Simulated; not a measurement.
input.yaml

```yaml
crystal:
  lattice:
    - [0.0, 3.5473580938, 3.5473580938]
    - [3.5473580938, 0.0, 3.5473580938]
    - [3.5473580938, 3.5473580938, 0.0]
  atoms:
    - { symbol: Mg, position: [0.0, 0.0, 0.0] }
    - { symbol: Mg, position: [0.25, 0.25, 0.25] }
    - { symbol: Cu, position: [0.625, 0.625, 0.625] }
    - { symbol: Cu, position: [0.125, 0.625, 0.625] }
    - { symbol: Cu, position: [0.625, 0.625, 0.125] }
    - { symbol: Cu, position: [0.625, 0.125, 0.625] }
basis:
  ecutwfc: 500
kpoints:
  mp_grid: { grid: [10, 10, 10] }
hamiltonian:
  xc: r2scan
scf:
  occupations: { method: gaussian, width: 0.1 }
output:
  forces: true
  stress: true
  eigenvalues: true
```

Launched with
```bash
dft run input.yaml --threads 1 --pin off --max-ram 2560MiB --backend cpu --events-out ev --progress --plain --runs-dir out
```

The calculation used an electronic-structure code, DFT r2SCAN, scalar-relativistic, plane waves, PAW.

Part of what the program printed, abridged (final results; tables in files aren't shown):

```
SCF 1 converged in 9 iterations: F = -30378.452859 eV  dr2 = 1.33e-8
SCF converged after 9 iterations
Free energy (F): -30378.452859 eV
Harris-Foulkes:  -30378.452859 eV  (|F-HF|=9.93e-10)
Internal energy: -30378.440818 eV  (E = F + TS)
E sigma→0 (E₀):  -30378.446839 eV
Entropy (-TS):   -0.012041 eV (-2.007 meV/atom)
Fermi energy:    11.600254 eV
--- Per-component energies (eV) ---
  E_band       = -2542.225646
  E_kinetic    = 1347.223266
  E_local      = -22636.837783  (includes V_loc(G=0)·N_el)
  E_nonlocal   = 1767.075724
  E_hartree    = 9780.060892
  E_xc         = -387.857670
  E_vxc        = -576.947742  (∫ρ·V_xc dr)
  E_paw        = -7301.507866  (= ΣΔE_a)
  E_vpaw       = -2045.030200  (= ΣTr[D̂ρ^β])
  E_aug_tail   = 0.000602  (compensation charges beyond the density's cutoff)
  E_vtau       = 42.156473  (kinetic-family band-sum trace: ∫τ·v_τ [+ j·A + Jᵃ·Aᵃ] dr)
  E_ewald      = -12945.341137
  E_core_change = -1.256848  (= ΣΔE_core)
  E_smearing   = -0.012041  (= −TS)
--- Forces (eV/Å), atoms counted from 1 ---
  atom   1  Mg     0.00000000     0.00000000     0.00000000
  atom   2  Mg     0.00000000     0.00000000     0.00000000
  atom   3  Cu     0.00000000     0.00000000     0.00000000
  atom   4  Cu     0.00000000     0.00000000     0.00000000
  atom   5  Cu     0.00000000     0.00000000     0.00000000
  atom   6  Cu     0.00000000     0.00000000     0.00000000
--- Stress (GPa, compression-positive) ---
       -5.258531       0.000000       0.000000
        0.000000      -5.258531       0.000000
        0.000000       0.000000      -5.258531
  P = ⅓ Tr σ = -5.2585 GPa (-52.585 kbar)
--- Band table (eV; the first three rows and the last of 47) ---
  k-point 0: bands = ["-104.8736", "-104.8615", "-104.8615", "-104.8615", "-67.0518", "-67.0484", "-60.7400", "-60.7131", "-60.7131", "-60.7131", "-60.7046", "-60.7046", "-60.6658", "-60.6658", "-60.6658", "-60.6271", "-60.6271", "-60.6271", "-32.1578", "-32.1578", "-32.1578", "-32.1433", "-32.1433", "-32.1433", "2.7837", "6.6876", "7.4058", "7.4058", "7.4058", "7.7007", "7.7007", "7.7007", "7.9988", "7.9988", "9.2259", "9.2259", "9.2259", "9.3141", "9.3141", "9.3462", "9.3462", "9.3462", "10.0493", "10.0493", "10.0493", "11.5390", "11.7041", "11.7041", "11.7041", "14.5515", "14.5515", "14.5515", "14.5889", "14.5889", "15.8455", "17.9224", "17.9224", "17.9224"]
  k-point 1: bands = ["-104.8734", "-104.8617", "-104.8615", "-104.8615", "-67.0517", "-67.0484", "-60.7382", "-60.7125", "-60.7123", "-60.7123", "-60.7042", "-60.7042", "-60.6667", "-60.6667", "-60.6658", "-60.6294", "-60.6274", "-60.6274", "-32.1579", "-32.1579", "-32.1577", "-32.1434", "-32.1432", "-32.1432", "2.8800", "6.7145", "7.4042", "7.4285", "7.4285", "7.6646", "7.7339", "7.7339", "8.0117", "8.0117", "9.1969", "9.1969", "9.2239", "9.2618", "9.2847", "9.2847", "9.3374", "9.3374", "9.9383", "9.9383", "10.0493", "10.9579", "11.5983", "11.7884", "11.7884", "14.2345", "14.2345", "14.8236", "14.8236", "15.0416", "16.2362", "17.4577", "18.3720", "18.3720"]
  k-point 2: bands = ["-104.8728", "-104.8624", "-104.8615", "-104.8615", "-67.0515", "-67.0486", "-60.7336", "-60.7107", "-60.7107", "-60.7104", "-60.7024", "-60.7024", "-60.6692", "-60.6692", "-60.6658", "-60.6362", "-60.6282", "-60.6282", "-32.1583", "-32.1583", "-32.1575", "-32.1437", "-32.1428", "-32.1428", "3.1660", "6.7691", "7.3889", "7.4915", "7.4915", "7.5517", "7.8268", "7.8268", "8.0562", "8.0562", "9.0339", "9.0685", "9.0685", "9.2186", "9.2268", "9.2268", "9.3210", "9.3210", "9.7059", "9.7059", "9.8330", "10.0492", "11.5911", "11.9333", "11.9333", "13.7767", "13.7767", "15.2928", "15.2928", "15.3139", "16.9441", "18.1190", "19.4717", "19.4717"]
  k-point 46: bands = ["-104.8676", "-104.8676", "-104.8615", "-104.8615", "-67.0501", "-67.0501", "-60.7075", "-60.7075", "-60.7010", "-60.7010", "-60.6867", "-60.6867", "-60.6829", "-60.6829", "-60.6703", "-60.6703", "-60.6353", "-60.6353", "-32.1605", "-32.1605", "-32.1506", "-32.1506", "-32.1407", "-32.1407", "6.0282", "6.0282", "6.8522", "6.8522", "7.9671", "7.9671", "8.0130", "8.0130", "8.0710", "8.0710", "8.4506", "8.4506", "8.5089", "8.5089", "8.8108", "8.8108", "9.0277", "9.0277", "9.2100", "9.2100", "9.5213", "9.5213", "9.9920", "9.9920", "13.2580", "13.2580", "15.4813", "15.4813", "19.5985", "19.5985", "20.0621", "20.0621", "20.8660", "20.8660"]
```

The calculation finished and met its thresholds.

It took 33 s on 1 thread of Arm Neoverse V2 (shared host), peak memory 0.82 GiB.